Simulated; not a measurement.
# CaBr (P1) in the unnamed code: convergence with wavefunction cutoff

Aim: find how far wavefunction cutoff must go before the results for CaBr settle, at PBE. This setting moves, with any that are tied to it; all else stays.

All numbers are computed with the unnamed code; they aren't measurements. Logs are shortened: lines on timing, memory, paths and dates and some standing lists are left out, and cuts for length are marked.

## 1. The cell of the first run

The typed cell holds 2 atoms: a = 3.917 Å, b = 3.917 Å, c = 4.341 Å, α = 90.00°, β = 90.00°, γ = 120.00°.

The cell comes from a database or a generator and needn't be the stable form of this composition.

The cell isn't the ideal one: atoms moved at random, drawn with an rms of 0.05 Å.

## 2. With wavefunction cutoff 400 eV

input.yaml

```yaml
crystal:
  lattice:
    - [3.9170223818, 0.0, 0.0]
    - [-1.9585111909, 3.3922408898, 0.0]
    - [0.0, 0.0, 4.341034]
  atoms:
    - { symbol: Br, position: [0.327771, 0.677678, 0.487847] }
    - { symbol: Ca, position: [-0.00361, 0.002011, 0.003292] }
hamiltonian:
  xc: pbe
  pseudopotentials: { kind: paw, source: jth }
kpoints:
  mp_grid: { grid: [6, 6, 5] }
scf:
  occupations: { method: fermi_dirac, width: 0.1 }
output:
  forces: true
  stress: true
  eigenvalues: true
basis:
  ecutwfc: "400 eV"
```

Potentials or basis: JTH PAW.

Started as:

```sh
$ dft run input.yaml --threads 2 --pin off --max-ram 5632MiB --backend cpu --events-out ev --progress --plain --runs-dir out
```

It took 3.4 s on 2 threads of Arm Neoverse V2, shared host; peak memory 0.35 GiB.

What came out:

| Quantity | Value |
| --- | --- |
| Free energy | -4599.6633 eV |
| Pressure | 0.4 GPa |
| Largest force | 0.127 eV/Å |
| Band gap on the k mesh | none (metal or under the smearing width) |

## 3. With wavefunction cutoff 500 eV

Changes to input.yaml since step 2:

```diff
@@ -20,2 +20,2 @@
 basis:
-  ecutwfc: "400 eV"
+  ecutwfc: "500 eV"
```

Potentials or basis: JTH PAW.

Started as:

```sh
$ dft run input.yaml --threads 2 --pin off --max-ram 5632MiB --backend cpu --events-out ev --progress --plain --runs-dir out
```

Run time: 4.6 s. Hardware: 2 threads of Arm Neoverse V2, shared host; peak memory 0.38 GiB.

What came out:

* Free energy: -4599.7053 eV
* Pressure: 0.4 GPa
* Largest force: 0.127 eV/Å
* Band gap on the k mesh: none (metal or under the smearing width)

## 4. With wavefunction cutoff 600 eV

Changes to input.yaml since step 3:

```diff
@@ -20,2 +20,2 @@
 basis:
-  ecutwfc: "500 eV"
+  ecutwfc: "600 eV"
```

Started as:

```sh
$ dft run input.yaml --threads 2 --pin off --max-ram 5632MiB --backend cpu --events-out ev --progress --plain --runs-dir out
```

It took 6.1 s on 2 threads of Arm Neoverse V2, shared host; peak memory 0.43 GiB.

What came out:

```
Free energy            : -4599.7124 eV
Pressure               : 0.4 GPa
Largest force          : 0.127 eV/Å
Band gap on the k mesh : none (metal or under the smearing width)
```

## 5. With wavefunction cutoff 700 eV

Changes to input.yaml since step 4:

```diff
@@ -20,2 +20,2 @@
 basis:
-  ecutwfc: "600 eV"
+  ecutwfc: "700 eV"
```

Started as:

```sh
$ dft run input.yaml --threads 2 --pin off --max-ram 5632MiB --backend cpu --events-out ev --progress --plain --runs-dir out
```

Wall time 7.5 s (2 threads of Arm Neoverse V2, shared host); peak memory 0.49 GiB.

What came out:

```
Free energy            : -4599.7136 eV
Pressure               : 0.4 GPa
Largest force          : 0.128 eV/Å
Band gap on the k mesh : none (metal or under the smearing width)
```

## 6. With wavefunction cutoff 850 eV

Changes to input.yaml since step 5:

```diff
@@ -20,2 +20,2 @@
 basis:
-  ecutwfc: "700 eV"
+  ecutwfc: "850 eV"
```

Potentials or basis: JTH PAW.

Started as:

```sh
$ dft run input.yaml --threads 2 --pin off --max-ram 5632MiB --backend cpu --events-out ev --progress --plain --runs-dir out
```

It took 8.5 s on 2 threads of Arm Neoverse V2, shared host; peak memory 0.56 GiB.

It converged, with:

```
Free energy            : -4599.7165 eV
Pressure               : 0.4 GPa
Largest force          : 0.128 eV/Å
Band gap on the k mesh : none (metal or under the smearing width)
```

## 7. With wavefunction cutoff 1000 eV

Changes to input.yaml since step 6:

```diff
@@ -20,2 +20,2 @@
 basis:
-  ecutwfc: "850 eV"
+  ecutwfc: "1000 eV"
```

Started as:

```sh
$ dft run input.yaml --threads 2 --pin off --max-ram 5632MiB --backend cpu --events-out ev --progress --plain --runs-dir out
```

It took 10 s on 2 threads of Arm Neoverse V2, shared host; peak memory 0.64 GiB.

The run converged. Its results:

* Free energy: -4599.7169 eV
* Pressure: 0.4 GPa
* Largest force: 0.128 eV/Å
* Band gap on the k mesh: none (metal or under the smearing width)

## 8. With wavefunction cutoff 1200 eV

Changes to input.yaml since step 7:

```diff
@@ -20,2 +20,2 @@
 basis:
-  ecutwfc: "1000 eV"
+  ecutwfc: "1200 eV"
```

Started as:

```sh
$ dft run input.yaml --threads 2 --pin off --max-ram 5632MiB --backend cpu --events-out ev --progress --plain --runs-dir out
```

Run time: 13 s. Hardware: 2 threads of Arm Neoverse V2, shared host; peak memory 0.69 GiB.

Results (log left out):

```yaml
Free_energy: -4599.7173 eV
Pressure: 0.4 GPa
Largest_force: 0.128 eV/Å
Band_gap_on_the_k_mesh: none (metal or under the smearing width)
```

## 9. With wavefunction cutoff 1400 eV

Changes to input.yaml since step 8:

```diff
@@ -20,2 +20,2 @@
 basis:
-  ecutwfc: "1200 eV"
+  ecutwfc: "1400 eV"
```

Potentials or basis: JTH PAW.

Started as:

```sh
$ dft run input.yaml --threads 2 --pin off --max-ram 5632MiB --backend cpu --events-out ev --progress --plain --runs-dir out
```

It took 18 s on 2 threads of Arm Neoverse V2, shared host; peak memory 0.79 GiB.

It converged, with:

```yaml
Free_energy: -4599.7174 eV
Pressure: 0.4 GPa
Largest_force: 0.128 eV/Å
Band_gap_on_the_k_mesh: none (metal or under the smearing width)
```

## 10. With wavefunction cutoff 1700 eV

Changes to input.yaml since step 9:

```diff
@@ -20,2 +20,2 @@
 basis:
-  ecutwfc: "1400 eV"
+  ecutwfc: "1700 eV"
```

Potentials or basis: JTH PAW.

Started as:

```sh
$ dft run input.yaml --threads 2 --pin off --max-ram 5632MiB --backend cpu --events-out ev --progress --plain --runs-dir out
```

The log of the run:

```text
Warning: the checks of this Br dataset prove no rule for summing its radial tables, as where they were carried onto another mesh than they were made on, and Gregory's rule is taken, under which a leading mesh point left out moves its sums only by what lay on the interval it spanned. That does not make them correct, and they differ from Quantum ESPRESSO's on this file; a re-export a fraction of a mesh step off can move them. hamiltonian.pseudopotentials.radial_quadrature: simpson_from_first_knot sums it by `pw.x`'s rule; on a PAW file no value gives `pw.x`'s numbers. What more to know: hamiltonian.pseudopotentials.radial_quadrature, in the input reference
Warning: the checks of this Ca dataset prove no rule for summing its radial tables, as where they were carried onto another mesh than they were made on, and Gregory's rule is taken, under which a leading mesh point left out moves its sums only by what lay on the interval it spanned. That does not make them correct, and they differ from Quantum ESPRESSO's on this file; a re-export a fraction of a mesh step off can move them. hamiltonian.pseudopotentials.radial_quadrature: simpson_from_first_knot sums it by `pw.x`'s rule; on a PAW file no value gives `pw.x`'s numbers. What more to know: hamiltonian.pseudopotentials.radial_quadrature, in the input reference
Warning: RAYON_NUM_THREADS=2 ignored (pool sized by the plan → 2); use --threads N
Engine: dft, aarch64-unknown-linux-gnu
Pseudopotentials: kind: paw
Pseudopotential: Br, paw, valence charge 7, recommended cutoff 300 eV (normal), Br.paw
Pseudopotential: Ca, paw, valence charge 10, recommended cutoff 870 eV (normal), Ca.paw
Functional definition: PBE
  parameter kappa = 0.804
  parameter beta = 0.06672455060314922
  exchange = pbe_x(kappa = kappa, mu = beta*pi^2/3)
  correlation = pbe_c(beta = beta)
Crystal: 2 atoms, lattice volume = 57.681 Å³
Basis set: ecut = 1700 eV, 9143 PW (Γ), exchange–correlation on 144×144×144 points (8 copies of the dense FFT grid, shifted against one another)
Bands: 13, of which v1, the nominal top of the filled ones, is band 9 counted from 1 (8 counted from 0)
Symmetry: 1 space group operations
Space group: P1 (ITA 1), of the structure as read, at distance tolerance 3.9e-5 Å
k-points: 92 of 180 (time reversal used)
Non-local potential: Br, projectors of the file, l = 0: 2, l = 1: 2
Non-local potential: Ca, projectors of the file, l = 0: 2, l = 1: 2, l = 2: 2
PAW form: soft (Blöchl's): semilocal exchange-correlation on the pseudo side does not see the compensation charge
PAW one-centre angular grid: Br, 110 points (default); XC on 64 Gauss nodes
PAW one-centre angular grid: Ca, 590 points (default); XC on 64 Gauss nodes
Initial density: superposition of atomic densities (chi_scale 0.1, normalization cell, long waves kept (reshape's long-wave potential 0.00 eV rms))
Initial wavefunctions: pseudopotential atomic-orbital guess
Functional: x = pbe(κ = 0.804, μ = 0.2195149727645171), c = pbe(β = 0.06672455060314922)
SCF iter   1: F=—  HF=-4601.904227 eV  |F-HF|=—  |Δ(HF+E_count)|=         —  Δρ=7.43e-2  dr2=7.19e0  ethr=3.10e-3  ⟨swp⟩=7.3  Hψ=8359  notcnv=0
preconditioner: auto → none  [metal: Δε(μ)=0.004 eV  Ē_g=6.884 eV  σ=0.100 eV  W_gap=0.01  n_scr=8 (ndim 8)  ℏωp=14.7 eV  f_vac=0.000  D(μ)=3.16/eV (n_scr^D=22)  sad-step TF]
SCF iter   2: F=—  HF=-4600.134243 eV  |F-HF|=—  |Δ(HF+E_count)|=    1.77e0  Δρ=2.59e-2  dr2=1.14e0  ethr=3.10e-3  ⟨swp⟩=3.0  Hψ=3450  notcnv=0
SCF iter   3: F=—  HF=-4599.724885 eV  |F-HF|=—  |Δ(HF+E_count)|=   4.09e-1  Δρ=6.68e-3  dr2=3.28e-2  ethr=3.10e-3  ⟨swp⟩=4.0  Hψ=3174  notcnv=0
SCF iter   4: F=—  HF=-4599.718628 eV  |F-HF|=—  |Δ(HF+E_count)|=   6.26e-3  Δρ=2.16e-3  dr2=3.05e-3  ethr=1.93e-4  ⟨swp⟩=3.0  Hψ=2954  notcnv=0
SCF iter   5: F=—  HF=-4599.717645 eV  |F-HF|=—  |Δ(HF+E_count)|=   9.83e-4  Δρ=6.64e-4  dr2=5.64e-4  ethr=1.80e-5  ⟨swp⟩=2.1  Hψ=2213  notcnv=0
SCF iter   6: F=—  HF=-4599.717458 eV  |F-HF|=—  |Δ(HF+E_count)|=   1.87e-4  Δρ=1.87e-4  dr2=3.95e-5  ethr=3.32e-6  ⟨swp⟩=2.3  Hψ=1692  notcnv=0
SCF iter   7: F=—  HF=-4599.717491 eV  |F-HF|=—  |Δ(HF+E_count)|=   3.29e-5  Δρ=6.04e-5  dr2=2.48e-6  ethr=2.32e-7  ⟨swp⟩=2.0  Hψ=1923  notcnv=0
SCF iter   8: F=—  HF=-4599.717490 eV  |F-HF|=—  |Δ(HF+E_count)|=   5.55e-7  Δρ=2.22e-5  dr2=5.85e-7  ethr=1.46e-8  ⟨swp⟩=2.0  Hψ=1906  notcnv=0
SCF iter   9: F=-4599.717490 eV  HF=-4599.717490 eV  |F-HF|=1.52e-10  |Δ(HF+E_count)|=   2.39e-7  Δρ=1.37e-6  dr2=9.28e-10  ethr=5.88e-10  ⟨swp⟩=4.9  Hψ=7449  notcnv=0
SCF 1 converged in 9 iterations: F = -4599.717490 eV  dr2 = 9.28e-10
SCF converged after 9 iterations
Free energy (F): -4599.717490 eV
Harris-Foulkes:  -4599.717490 eV  (|F-HF|=1.52e-10)
Internal energy: -4599.644298 eV  (E = F + TS)
E sigma→0 (E₀):  -4599.680894 eV
Entropy (-TS):   -0.073192 eV (-36.596 meV/atom)
Fermi energy:    7.953495 eV
--- Per-component energies (eV) ---
  E_band       = -159.715658
  E_kinetic    = 413.464853
  E_local      = -965.944660  (includes V_loc(G=0)·N_el)
  E_nonlocal   = 138.133567
  E_hartree    = 298.566943
  E_xc         = -292.905526
  E_vxc        = -283.989684  (∫ρ·V_xc dr)
  E_paw        = -3206.701711  (= ΣΔE_a)
  E_vpaw       = -58.513830  (= ΣTr[D̂ρ^β])
  E_aug_tail   = 0.000001  (compensation charges beyond the density's cutoff)
  E_ewald      = -984.257764
  E_smearing   = -0.073192  (= −TS)
  E_closure    = 0.000000  (closes the sum)
  Σ components = -4599.717490   (vs F -4599.717490, Δ=0.00e0)
--- Forces (eV/Å), atoms counted from 1 ---
  atom   1  Br     0.02884814    -0.03257857     0.12006912
  atom   2  Ca    -0.02884879     0.03257968    -0.12009148
  max |Σ_I F_I| component: 2.24e-5 eV/Å
--- Stress (GPa, compression-positive) ---
        0.255500      -0.020758       0.036713
       -0.020758       0.210676      -0.041209
        0.036713      -0.041209       0.799536
  P = ⅓ Tr σ = 0.4219 GPa (4.219 kbar)
--- Band table (eV; the first three rows and the last of 92) ---
  k-point 0: bands = ["-34.4596", "-15.5247", "-15.4056", "-15.4035", "-9.6787", "2.3786", "3.3476", "3.3623", "6.1206", "8.4819", "10.2266", "10.2867", "10.7349"]
  k-point 1: bands = ["-34.4591", "-15.5467", "-15.4046", "-15.4025", "-9.6120", "1.7099", "3.3658", "3.3934", "7.1469", "8.8422", "9.8339", "9.8805", "10.8520"]
  k-point 2: bands = ["-34.4583", "-15.5818", "-15.4028", "-15.4009", "-9.5019", "0.9464", "3.3946", "3.4442", "8.6581", "9.5952", "9.6033", "9.7130", "10.5009"]
  k-point 91: bands = ["-34.4488", "-15.5353", "-15.5203", "-15.4279", "-9.3007", "1.3663", "1.7890", "2.8646", "7.6803", "9.5260", "10.7367", "11.2210", "11.5752"]
```

It took 24 s on 2 threads of Arm Neoverse V2, shared host; peak memory 1 GiB.

Results:

| Item | Value |
| --- | --- |
| Free energy | -4599.7175 eV |
| Pressure | 0.4 GPa |
| Largest force | 0.128 eV/Å |
| Band gap on the k mesh | none (metal or under the smearing width) |

## 11. Result

| wavefunction cutoff | energy less the tightest run, at zero smearing (meV/atom) | SCF cycles | CPU time (s) | peak memory (GiB) |
| --- | --- | --- | --- | --- |
| 400 eV | 27.10 | 9 | 6.6 | 0.35 |
| 500 eV | 6.11 | 9 | 9 | 0.38 |
| 600 eV | 2.55 | 9 | 12 | 0.43 |
| 700 eV | 1.95 | 9 | 15 | 0.49 |
| 850 eV | 0.52 | 9 | 17 | 0.56 |
| 1000 eV | 0.29 | 9 | 20 | 0.64 |
| 1200 eV | 0.10 | 9 | 26 | 0.69 |
| 1400 eV | 0.03 | 9 | 37 | 0.79 |
| 1700 eV | 0.00 | 9 | 47 | 1 |

Against the tightest run, the energy stays within 1 meV/atom from 850 eV on. The tightest run that finished is the yardstick and may itself not be fully converged.

Caveats: an odd number of electrons without spin polarisation forces a metal; a magnetic or distorted state may lie lower.
